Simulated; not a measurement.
PbI2 under changes of volume

One of the cells (41.788 Å³/atom); the others are scaled copies at fixed shape and fractional positions:

```
Pb I
1.0
     4.55500    0.00000    0.00000
    -2.27750    3.94475    0.00000
     0.00000    0.00000    6.97700
Pb I
1 2
Direct
  0.00000 0.00000 0.00000
  0.66667 0.33333 0.73500
  0.33333 0.66667 0.26500
```

```yaml
Program: an electronic-structure code
Functional: PBE
Potentials_or_basis: built-in PAW
Cutoff: "420 eV (not typed: the program's choice for these potentials)"
k_mesh: 7 × 7 × 4
Occupations: fermi-dirac, width 0.05 eV
Spin: no spin polarisation
```

```csv
volume (Å³/atom),energy over the lowest point (meV/atom),pressure (GPa),gap on the mesh (eV),largest force (eV/Å)
39.281,60.49,4.1,2.15,0.518
40.117,41.54,3.2,2.17,0.394
40.953,26.64,2.5,2.20,0.279
41.788,?,?,?,?
42.624,7.41,1.2,2.23,0.074
43.460,2.38,0.7,2.25,0.018
44.296,0.00,0.2,2.26,0.103
```

Question: What does the run at 41.788 Å³/atom give?

Answer: Energy over the lowest point 15.38 meV/atom; pressure 1.8 GPa; gap on the mesh 2.22 eV; largest force 0.172 eV/Å.

Worked out: A Birch-Murnaghan fit of order 3 (a polynomial in V^(-2/3)) to the other rows has its minimum at 44.70 Å³/atom, just outside them, with B0 = V·E''(V) = 23 GPa and B' = 4.5 at fixed shape and positions, which overstates the stiffness. It gives 15.40 meV/atom at 41.788 Å³/atom, against the run's 15.38, and -dE/dV = 1.8 GPa, against 1.8. A parabola through the other rows of the gap, of slope 0.92 eV per unit of ln V (its deformation potential) there, gives 2.22 eV, against the run's 2.22.

Energies are extrapolated to zero smearing.

Caveats: odd divisions of the mesh miss points on the zone boundary, where band edges often lie, so the gap on the mesh can be too wide; spin-orbit coupling is left out, which as a rule narrows the gap of such compounds by several tenths of an eV; this functional lacks dispersion, which binds the layers, so the pressure and a relaxed spacing across them are unreliable.

A mesh can miss the band edges.

Time and hardware: 7 timed runs behind this (PBE single point; inputs of 3 atoms) needed 1.4 to 1.9 s of wall time each (median 1.6 s), on 2 threads of Intel Xeon 6975P-C (Granite Rapids). Launch command: `dft run input.yaml --threads 2 --pin off --max-ram 5120MiB --backend cpu --events-out ev --progress --plain --runs-dir out`. The hosts were shared, and the program was a development build.
